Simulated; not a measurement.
# BaSi$_{2}$: pressure against volume, fitted

```
CELL_PARAMETERS angstrom
4.04700 0.00000 0.00000
-2.02350 3.50480 0.00000
0.00000 0.00000 5.33000
ATOMIC_POSITIONS crystal
Ba 0.00000 0.00000 0.00000
Si 0.33333 0.66667 0.43200
Si 0.66667 0.33333 0.56800
```

Atom numbers follow the list: Ba1, Si2, Si3.

The conventional cell has a = 4.047 Å, b = 4.047 Å, c = 5.330 Å, α = 90.00°, β = 90.00°, γ = 120.00°. Ba (atom 1) is surrounded by 6 Si at 3.28 Å. Si (atom 2) is surrounded by 3 Si at 2.45 Å.

The cell comes from COD entry 1527353, which wasn't checked; take it as a given geometry.

No spin–orbit coupling, which matters for the heavy atoms here.

The calculation used an electronic-structure code, DFT, LDA, all-electron LAPW, scalar-relativistic.

The runs use a Γ-centred 12×12×8 k mesh, Fermi–Dirac smearing of 0.08 eV, basis error target 1 meV/atom, no spin polarisation.

The cell is scaled evenly. Fractional coordinates are held (clamped ions).

```csv
V (Å³/atom),P (GPa)
23.688,0.95
24.192,-0.38
24.696,-1.57
24.948,-2.11
25.200,-2.63
25.452,-3.11
25.704,-3.57
26.208,-4.40
```

Fit a third-order Birch–Murnaghan curve to the pressures.

P = (3B0/2)(y^(7/2) − y^(5/2))[1 + (3/4)(B0′ − 4)(y − 1)] with y = (V0/V)^(2/3) fits within 0.01 GPa for V0 = 24.041 Å³/atom, B0 = 62.1 GPa and B0′ = 4.58.

Predict the pressure at the withheld volume, 26.712 Å³/atom.

There y = 0.9322, so the fit gives -5.15 GPa; the run gave -5.13 GPa.

Run times: 9 timed runs behind this (inputs of 3 atoms) took 23 to 57 s of wall time each (median 29 s), on one thread of Arm Neoverse V1 or Intel Xeon 6975P-C (Granite Rapids). Launch command: `dft run input.yaml --threads 1 --pin off --max-ram 4096MiB --backend cpu --events-out ev --progress --plain --runs-dir out`. The hosts were shared with other jobs. The program was a development build.
